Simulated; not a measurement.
Input deck for the program, then the block of the output on the nuclei.

The cell is a computed structure from the Materials Project (it need not be an observed phase), atoms as given.

```yaml
crystal:
  lattice:
    - [8.38818345, 0.0, 0.0]
    - [0.0, 8.38818345, 0.0]
    - [0.0, 0.0, 8.38818345]
  atoms:
    - { symbol: Hf, position: [0.0, 0.0, 0.0] }
    - { symbol: Hf, position: [0.0, 0.5, 0.5] }
    - { symbol: Hf, position: [0.5, 0.0, 0.5] }
    - { symbol: Hf, position: [0.5, 0.5, 0.0] }
    - { symbol: P, position: [0.1078953, 0.8921047, 0.3921047] }
    - { symbol: P, position: [0.1078953, 0.6078953, 0.8921047] }
    - { symbol: P, position: [0.3921047, 0.1078953, 0.8921047] }
    - { symbol: P, position: [0.3921047, 0.3921047, 0.3921047] }
    - { symbol: P, position: [0.6078953, 0.6078953, 0.6078953] }
    - { symbol: P, position: [0.6078953, 0.8921047, 0.1078953] }
    - { symbol: P, position: [0.8921047, 0.1078953, 0.6078953] }
    - { symbol: P, position: [0.8921047, 0.3921047, 0.1078953] }
    - { symbol: O, position: [0.0, 0.0, 0.5] }
    - { symbol: O, position: [0.0, 0.5, 0.0] }
    - { symbol: O, position: [0.05722643, 0.72241662, 0.4206634] }
    - { symbol: O, position: [0.05722643, 0.77758338, 0.9206634] }
    - { symbol: O, position: [0.0793366, 0.94277357, 0.22241662] }
    - { symbol: O, position: [0.0793366, 0.55722643, 0.72241662] }
    - { symbol: O, position: [0.22241662, 0.0793366, 0.94277357] }
    - { symbol: O, position: [0.22241662, 0.4206634, 0.44277357] }
    - { symbol: O, position: [0.27758338, 0.5793366, 0.94277357] }
    - { symbol: O, position: [0.27758338, 0.9206634, 0.44277357] }
    - { symbol: O, position: [0.4206634, 0.05722643, 0.72241662] }
    - { symbol: O, position: [0.4206634, 0.44277357, 0.22241662] }
    - { symbol: O, position: [0.44277357, 0.27758338, 0.9206634] }
    - { symbol: O, position: [0.44277357, 0.22241662, 0.4206634] }
    - { symbol: O, position: [0.5, 0.5, 0.5] }
    - { symbol: O, position: [0.5, 0.0, 0.0] }
    - { symbol: O, position: [0.55722643, 0.72241662, 0.0793366] }
    - { symbol: O, position: [0.55722643, 0.77758338, 0.5793366] }
    - { symbol: O, position: [0.5793366, 0.55722643, 0.77758338] }
    - { symbol: O, position: [0.5793366, 0.94277357, 0.27758338] }
    - { symbol: O, position: [0.72241662, 0.0793366, 0.55722643] }
    - { symbol: O, position: [0.72241662, 0.4206634, 0.05722643] }
    - { symbol: O, position: [0.77758338, 0.5793366, 0.55722643] }
    - { symbol: O, position: [0.77758338, 0.9206634, 0.05722643] }
    - { symbol: O, position: [0.9206634, 0.05722643, 0.77758338] }
    - { symbol: O, position: [0.9206634, 0.44277357, 0.27758338] }
    - { symbol: O, position: [0.94277357, 0.22241662, 0.0793366] }
    - { symbol: O, position: [0.94277357, 0.27758338, 0.5793366] }
kpoints:
  mp_grid: { grid: [3, 3, 3] }
scf:
  occupations: { method: fermi_dirac, width: 0.02 }
hamiltonian:
  xc: r2scan
  pseudopotentials: { kind: paw }
output:
  forces: true
  stress: true
  populations: true
  efg:
    quadrupole_moments_barn: { Hf: 3.365, O: -0.02558 }
    contact_densities: true
```

```sh
dft run input.yaml --threads 1 --pin off --max-ram 2560MiB --backend cpu --events-out ev --progress --plain --runs-dir out
```

Of the output, the block on the nuclei alone is shown; the set-up, the SCF iterations, energies, forces and stress are cut. One atom of each set with nearly equal values is shown.

```
--- PAW observables at the nuclei: V_zz in 10²¹ V/m², potentials from the cell's mean, atoms counted from 1 ---
  atom   1  Hf V_zz =    +0.877474   η = 0.0000   by run symmetry: allowed   C_q = +71.3959 MHz
            electrostatic potential = -14170.050867 V   contact ρ = 7525037.799163 e/Å³
  atom   5  P  V_zz =    +5.496152   η = 0.0000   by run symmetry: allowed
            electrostatic potential = -1486.914970 V   contact ρ = 15980.331717 e/Å³
  atom  13  O  V_zz =   +15.930071   η = 0.0000   by run symmetry: allowed   C_q = -9.8531 MHz
            electrostatic potential = -618.506159 V   contact ρ = 2147.131662 e/Å³
  atom  15  O  V_zz =    +9.621278   η = 0.0547   by run symmetry: allowed   C_q = -5.9510 MHz
            electrostatic potential = -619.813470 V   contact ρ = 2149.935390 e/Å³
```

Hardware: 1 thread of Arm Neoverse V1 (aarch64; 8 cores open to the job, memory cap 2.5 GiB, no GPU), a shared host with a load of 0.6 a core. Wall time 2.1 min, CPU time 2.1 min, peak memory 2 GiB.

Without spin–orbit coupling the gradients at and beside Hf can be off by some per cent, at some sites by more.
